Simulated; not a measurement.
A run of the program is set up as follows.

File input.yaml:

```yaml
crystal:
  lattice:
    - [3.3385202152, 0.0, 0.0]
    - [-1.6692601076, 2.8912433174, 0.0]
    - [0.0, 0.0, 12.55107349]
  atoms:
    - { symbol: Ta, position: [0.0, 0.0, 0.75] }
    - { symbol: Ta, position: [0.0, 0.0, 0.25] }
    - { symbol: S, position: [0.3333333333, 0.6666666667, 0.37346722] }
    - { symbol: S, position: [0.6666666667, 0.3333333333, 0.87346722] }
    - { symbol: S, position: [0.6666666667, 0.3333333333, 0.62653278] }
    - { symbol: S, position: [0.3333333333, 0.6666666667, 0.12653278] }
hamiltonian:
  xc: pbe
  pseudopotentials: { kind: nc, source: spms }
kpoints:
  mp_grid: { grid: [9, 9, 3] }
  band_path:
    path:
      - [[0.0, 0.0, 0.0], [0.5, 0.0, 0.0], [0.3333333333, 0.3333333333, 0.0], [0.0, 0.0, 0.0], [0.0, 0.0, 0.5], [0.5, 0.0, 0.5], [0.3333333333, 0.3333333333, 0.5], [0.0, 0.0, 0.5]]
      - [[0.5, 0.0, 0.5], [0.5, 0.0, 0.0]]
      - [[0.3333333333, 0.3333333333, 0.0], [0.3333333333, 0.3333333333, 0.5]]
    npoints: 14
scf:
  occupations: { method: fermi_dirac, width: 0.05 }
  n_extra_bands: 15
output:
  forces: true
  stress: true
  eigenvalues: true
  fatbands: true
```

Potentials or basis: SPMS NC.

Run with:

```sh
$ dft run input.yaml --threads 2 --pin off --max-ram 5120MiB --backend cpu --events-out ev --progress --plain --runs-dir out
```

Estimate the band gap on the k mesh.

none (metal or under the smearing width).

Estimate the pressure.

1.4 GPa.

Estimate the largest force.

0.190 eV/Å.

Stress tensor (GPa, compression positive):
```
0.76 0.00 0.00
0.00 0.76 0.00
0.00 0.00 2.61
```

Caveat: spin-orbit coupling is left out, which moves the levels of the heavy elements; this functional lacks dispersion, which binds the layers, so the pressure and a relaxed spacing across them are unreliable.

Time and hardware: the PBE band structure behind this (6 atoms in its input) took 23 s on 2 threads of Arm Neoverse V1, with a peak memory of 0.62 GiB. The host was shared, and the program was a development build.
